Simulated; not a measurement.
Input and command of a calculation (plane waves; scalar-relativistic PAW potentials unless the input names others):

```yaml
crystal:
  lattice:
    - [2.997509, 0.0, 0.0]
    - [0.0, 2.997509, 0.0]
    - [0.0, 0.0, 2.997509]
  atoms:
    - { symbol: Xx, position: [-0.1042532316, 0.0, 0.0] }
    - { symbol: Cu, position: [0.5, 0.5, 0.5] }
basis:
  ecutwfc: 500
kpoints:
  mp_grid: { grid: [16, 16, 16] }
hamiltonian:
  xc: r2scan
scf:
  occupations: { method: gaussian, width: 0.15 }
  max_iter: 60
output:
  forces: true
  eigenvalues: true
  stress: true
```

```bash
dft run input.yaml --threads 1 --pin off --max-ram 2560MiB --backend cpu --events-out ev --progress --plain --runs-dir out
```

Problem. Will this input run?

Solution. The program refuses it, because of an unknown element (crystal.atoms[0].symbol: "Al" → "Xx"). With the sound run's settings it is accepted.

Abridged log:
```
Error: YAML parse error: error: line 7 column 17: `Xx` is not an element symbol (H … Og, case-exact)
 --> <input>:7:17
  |
5 |     - [0.0, 0.0, 2.997509]
6 |   atoms:
7 |     - { symbol: Xx, position: [-0.1042532316, 0.0, 0.0] }
  |                 ^ `Xx` is not an element symbol (H … Og, case-exact)
8 |     - { symbol: Cu, position: [0.5, 0.5, 0.5] }
9 | basis:
  |
```